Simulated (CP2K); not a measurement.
The system is HfOs.

```
Os Hf
1.0
     3.23900    0.00000    0.00000
     0.00000    3.23900    0.00000
     0.00000    0.00000    3.23900
Os Hf
1 1
Direct
  0.50000 0.50000 0.50000
  0.00000 0.00000 0.00000
```

Base run:

```yaml
Program: CP2K 2026.2
Functional: PW91
Potentials_or_basis: POTENTIAL_UZH Os GTH-PBE-q16, Hf GTH-PBE-q12; TZVP-MOLOPT-PBE-GTH basis
Density_cutoff: 9184 eV
k_mesh: 8 × 8 × 8
Occupations: fermi-dirac, width 0.05 eV
Spin: no spin polarisation
```

Its results: band gap on the k mesh none (metal or under the smearing width); pressure 2.9 GPa.

Problem. The run is repeated on the same cell with these changes: functional from PW91 to LDA. What comes out?

Solution. Band gap on the k mesh none (metal or under the smearing width); pressure -7.2 GPa.

LDA binds more tightly than PW91, so the same cell stands under less pressure.

Caveats: the potentials were made for another functional, which shifts forces and pressure; the basis of atomic orbitals isn't converged, which shifts pressures, moduli and gaps; spin-orbit coupling is left out, which moves the levels of the heavy elements (some runs).

Wall-clock times with 2 atoms in the input: LDA band structure, 51 s; PW91 single point, 56 s. They ran on one thread of Arm Neoverse V2. Launch command of the longer: `OMP_NUM_THREADS=1 cp2k.psmp -i hfos_scf.inp -o hfos_scf.out`. This isn't a like-for-like benchmark. The hosts were shared with other jobs, which can slow a run.
